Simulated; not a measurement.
# InP: what the functional changes

Aim: hold the geometry of InP and change the functional (LDA, PBEsol, r²SCAN), with LAPW and PAW, to see how pressure and electronic structure move. Some runs scale the volume too.

The COD entry's cell or inner coordinates are ideal or old and differ from later refinements, so a difference from it is no clean test against experiment.

Program: an electronic-structure code. Level of theory: DFT, scalar-relativistic, functionals as named in each step. These are calculated values, not measurements.

### Step 1. Starting point

Symmetry: F-43m, No. 216, cubic system. Conventional cell: a = 5.861 Å, b = 5.861 Å, c = 5.861 Å, α = 90.00°, β = 90.00°, γ = 90.00°. Around In (site symmetry -43m) lie 4 P at 2.54 Å. Around P (site symmetry -43m) lie 4 In at 2.54 Å.

Structure file:

```cif
data_structure
_symmetry_space_group_name_H-M 'P 1'
_symmetry_Int_Tables_number 1
_cell_length_a 4.1444
_cell_length_b 4.1444
_cell_length_c 4.1444
_cell_angle_alpha 60.000
_cell_angle_beta 60.000
_cell_angle_gamma 60.000
_cell_volume 50.33
loop_
_atom_site_label
_atom_site_type_symbol
_atom_site_fract_x
_atom_site_fract_y
_atom_site_fract_z
_atom_site_occupancy
In1 In 0.00000 0.00000 0.00000 1
P1 P 0.75000 0.75000 0.75000 1
```

Atoms are numbered in the order of the input: In1, P2.

### Step 2. LDA, LAPW

input.yaml reads:

```yaml
crystal:
  lattice:
    - [0.0, 2.9305, 2.9305]
    - [2.9305, 0.0, 2.9305]
    - [2.9305, 2.9305, 0.0]
  atoms:
    - { symbol: In, position: [0.0, 0.0, 0.0] }
    - { symbol: P, position: [0.75, 0.75, 0.75] }
kpoints:
  mp_grid: { grid: [12, 12, 12] }
  band_path:
    path:
      - [0.0, 0.0, 0.0]
      - [-0.5, -0.5, 0.0]
      - [-0.375, -0.375, 0.25]
      - [-0.375, 0.0, 0.375]
      - [0.0, 0.0, 0.0]
      - [0.0, 0.0, 0.5]
      - [-0.5, -0.25, 0.25]
      - [-0.5, -0.5, 0.0]
    npoints: 5
scf:
  occupations: { method: fermi_dirac, width: 0.05 }
hamiltonian:
  xc: lda
  pseudopotentials: { kind: all_electron, lapw: { basis_error: 0.001 } }
output:
  forces: true
  stress: true
  eigenvalues: true
```

### Step 3. LDA, PAW

Changes to input.yaml since step 2:

```diff
@@ -25,3 +25,3 @@
   xc: lda
-  pseudopotentials: { kind: all_electron, lapw: { basis_error: 0.001 } }
+  pseudopotentials: { kind: paw }
 output:
@@ -30 +30,2 @@
   eigenvalues: true
+  efg: { contact_densities: true }
```

### Step 4. PBEsol, LAPW

Changes to input.yaml since step 3:

```diff
@@ -24,4 +24,4 @@
 hamiltonian:
-  xc: lda
-  pseudopotentials: { kind: paw }
+  xc: pbesol
+  pseudopotentials: { kind: all_electron, lapw: { basis_error: 0.001 } }
 output:
@@ -30,2 +30 @@
   eigenvalues: true
-  efg: { contact_densities: true }
```

### Step 5. PBEsol, PAW

Changes to input.yaml since step 4:

```diff
@@ -25,3 +25,3 @@
   xc: pbesol
-  pseudopotentials: { kind: all_electron, lapw: { basis_error: 0.001 } }
+  pseudopotentials: { kind: paw }
 output:
@@ -30 +30,2 @@
   eigenvalues: true
+  efg: { contact_densities: true }
```

### Step 6. PBEsol, LAPW, volume × 0.96

input.yaml reads:

```yaml
crystal:
  lattice:
    - [0.0, 2.8908937935, 2.8908937935]
    - [2.8908937935, 0.0, 2.8908937935]
    - [2.8908937935, 2.8908937935, 0.0]
  atoms:
    - { symbol: In, position: [0.0, 0.0, 0.0] }
    - { symbol: P, position: [0.75, 0.75, 0.75] }
kpoints:
  mp_grid: { grid: [12, 12, 12] }
scf:
  occupations: { method: fermi_dirac, width: 0.05 }
hamiltonian:
  xc: pbesol
  pseudopotentials: { kind: all_electron, lapw: { basis_error: 0.001 } }
output:
  forces: true
  stress: true
  eigenvalues: true
```

### Step 7. PBEsol, PAW, volume × 0.96

Changes to input.yaml since step 6:

```diff
@@ -14,3 +14,3 @@
   xc: pbesol
-  pseudopotentials: { kind: all_electron, lapw: { basis_error: 0.001 } }
+  pseudopotentials: { kind: paw }
 output:
@@ -19 +19,2 @@
   eigenvalues: true
+  efg: { contact_densities: true }
```

### Step 8. r²SCAN, LAPW

input.yaml reads:

```yaml
crystal:
  lattice:
    - [0.0, 2.9305, 2.9305]
    - [2.9305, 0.0, 2.9305]
    - [2.9305, 2.9305, 0.0]
  atoms:
    - { symbol: In, position: [0.0, 0.0, 0.0] }
    - { symbol: P, position: [0.75, 0.75, 0.75] }
kpoints:
  mp_grid: { grid: [12, 12, 12] }
  band_path:
    path:
      - [0.0, 0.0, 0.0]
      - [-0.5, -0.5, 0.0]
      - [-0.375, -0.375, 0.25]
      - [-0.375, 0.0, 0.375]
      - [0.0, 0.0, 0.0]
      - [0.0, 0.0, 0.5]
      - [-0.5, -0.25, 0.25]
      - [-0.5, -0.5, 0.0]
    npoints: 5
scf:
  occupations: { method: fermi_dirac, width: 0.05 }
hamiltonian:
  xc: r2scan
  pseudopotentials: { kind: all_electron, lapw: { basis_error: 0.001 } }
output:
  forces: true
  stress: true
  eigenvalues: true
```

### Step 9. r²SCAN, PAW

Changes to input.yaml since step 8:

```diff
@@ -25,3 +25,3 @@
   xc: r2scan
-  pseudopotentials: { kind: all_electron, lapw: { basis_error: 0.001 } }
+  pseudopotentials: { kind: paw }
 output:
@@ -30 +30,2 @@
   eigenvalues: true
+  efg: { contact_densities: true }
```

### Step 10. r²SCAN, LAPW, volume × 0.96

input.yaml reads:

```yaml
crystal:
  lattice:
    - [0.0, 2.8908937935, 2.8908937935]
    - [2.8908937935, 0.0, 2.8908937935]
    - [2.8908937935, 2.8908937935, 0.0]
  atoms:
    - { symbol: In, position: [0.0, 0.0, 0.0] }
    - { symbol: P, position: [0.75, 0.75, 0.75] }
kpoints:
  mp_grid: { grid: [12, 12, 12] }
scf:
  occupations: { method: fermi_dirac, width: 0.05 }
hamiltonian:
  xc: r2scan
  pseudopotentials: { kind: all_electron, lapw: { basis_error: 0.001 } }
output:
  forces: true
  stress: true
  eigenvalues: true
```

### Step 11. r²SCAN, PAW, volume × 0.96

Changes to input.yaml since step 10:

```diff
@@ -14,3 +14,3 @@
   xc: r2scan
-  pseudopotentials: { kind: all_electron, lapw: { basis_error: 0.001 } }
+  pseudopotentials: { kind: paw }
 output:
@@ -19 +19,2 @@
   eigenvalues: true
+  efg: { contact_densities: true }
```

(Steps that only read results are left out.)

**Question.** What will these runs give? Wanted: pressure, LDA; pressure, PBEsol; pressure, r²SCAN; pressure, PBEsol, LAPW, volume × 0.96; pressure, r²SCAN, LAPW, volume × 0.96; gap, LDA; gap, PBEsol; gap, r²SCAN.

The runs gave:

| quantity | value |
| --- | --- |
| pressure, LDA (LAPW) | -1.19 GPa |
| pressure, PBEsol (LAPW) | 0.61 GPa |
| pressure, r²SCAN (LAPW) | 1.68 GPa |
| pressure, PBEsol, LAPW, volume × 0.96 | 3.72 GPa |
| pressure, r²SCAN, LAPW, volume × 0.96 | 5.07 GPa |
| gap, LDA | 0.48 eV |
| gap, PBEsol | 0.62 eV |
| gap, r²SCAN | 1.16 eV |

What this shows: LAPW pressures run LDA (-1.2 GPa) < PBEsol (0.6 GPa) < r²SCAN (1.7 GPa); a lower pressure means a smaller equilibrium volume. Gaps: LDA 0.48, PBEsol 0.62, r²SCAN 1.16 eV. These are Kohn-Sham gaps; semilocal ones mostly lie below the measured gap. For LDA: Measured gap of InP: 1.4236 eV (direct; 1.6 K; a printed reference work, data compilation). This calculation gives 0.48 eV (-66.2 %). Semilocal functionals fall short of gaps. The calculation has no temperature and no excitons, and leaves out spin-orbit coupling. The other levels miss it by -57 % (PBEsol), -18 % (r²SCAN). A straight line through the two PBEsol volumes puts zero pressure near 25.36 Å³/atom. A straight line through the two r²SCAN volumes puts zero pressure near 25.67 Å³/atom. Over the pairs set side by side here (LDA, PBEsol, PBEsol, r²SCAN, r²SCAN), PAW stays within 0.01 GPa of LAPW.

**Sources of the measured values.**

A printed reference work, data compilation reports, for a bulk crystal of InP at 1.6 K: band gap 1.4236 eV (direct).

Time and hardware: 10 timed runs behind this (inputs of 2 atoms) needed 6.3 s to 20 min of wall time each (median 22 s), on one thread (processor not recorded). The program was a development build.
